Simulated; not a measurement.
Single points with r2SCAN, PAW, spin-restricted, at the geometries given.

Problem. Rank them by formation energy per atom at these unrelaxed geometries, against the elements' usual phases, most negative first.
A.
LiO2 (500 eV, 8×6×10 mesh on the cell that ran, as a rule the primitive one, fermi-dirac 0.0536 eV)
```cif
data_structure
_symmetry_space_group_name_H-M 'Pnnm'
_symmetry_Int_Tables_number 58
_cell_length_a 3.9913
_cell_length_b 4.8761
_cell_length_c 2.9605
_cell_angle_alpha 90.000
_cell_angle_beta 90.000
_cell_angle_gamma 90.000
_cell_volume 57.62
loop_
_atom_site_label
_atom_site_type_symbol
_atom_site_symmetry_multiplicity
_atom_site_Wyckoff_symbol
_atom_site_fract_x
_atom_site_fract_y
_atom_site_fract_z
_atom_site_occupancy
Li1 Li 2 a 0.00000 0.00000 0.00000 1
O1 O 4 g 0.13300 0.41560 0.00000 1
```
B.
Mg2Si (500 eV, 9×9×9 mesh on the cell that ran, as a rule the primitive one, fermi-dirac 0.1 eV)
```cif
data_structure
_symmetry_space_group_name_H-M 'Fm-3m'
_symmetry_Int_Tables_number 225
_cell_length_a 6.4594
_cell_length_b 6.4594
_cell_length_c 6.4594
_cell_angle_alpha 90.000
_cell_angle_beta 90.000
_cell_angle_gamma 90.000
_cell_volume 269.51
loop_
_atom_site_label
_atom_site_type_symbol
_atom_site_symmetry_multiplicity
_atom_site_Wyckoff_symbol
_atom_site_fract_x
_atom_site_fract_y
_atom_site_fract_z
_atom_site_occupancy
Mg1 Mg 8 c 0.25000 0.75000 0.75000 1
Si1 Si 4 a 0.00000 0.00000 0.00000 1
```
C.
BaIrO3 (500 eV, 8×8×8 mesh on the cell that ran, as a rule the primitive one, gaussian 0.1509 eV)
```cif
data_structure
_symmetry_space_group_name_H-M 'Pm-3m'
_symmetry_Int_Tables_number 221
_cell_length_a 4.0939
_cell_length_b 4.0939
_cell_length_c 4.0939
_cell_angle_alpha 90.000
_cell_angle_beta 90.000
_cell_angle_gamma 90.000
_cell_volume 68.61
loop_
_atom_site_label
_atom_site_type_symbol
_atom_site_symmetry_multiplicity
_atom_site_Wyckoff_symbol
_atom_site_fract_x
_atom_site_fract_y
_atom_site_fract_z
_atom_site_occupancy
Ba1 Ba 1 b 0.50000 0.50000 0.50000 1
Ir1 Ir 1 a 0.00000 0.00000 0.00000 1
O1 O 3 d 0.00000 0.50000 0.00000 1
```

Solution. C (-1.69 eV), A (-0.90 eV), B (-0.19 eV).

Origins: Mg2Si, a database entry at a rescaled volume; LiO2, a database entry at a rescaled volume; BaIrO3, a database entry at a rescaled volume. Caveats for one or more cells: many states at the Fermi level without spin polarisation, so a magnetic state may lie lower; the Fermi level lies in a narrow band between gaps, which spin or distortion may split; correlation that this level lacks may open a gap in such a compound; wide smearing.

Run times: 3 timed runs behind this (inputs of 3 to 6 atoms) needed 16 to 74 s of wall time each, on one thread (processor not recorded). The program was a development build.
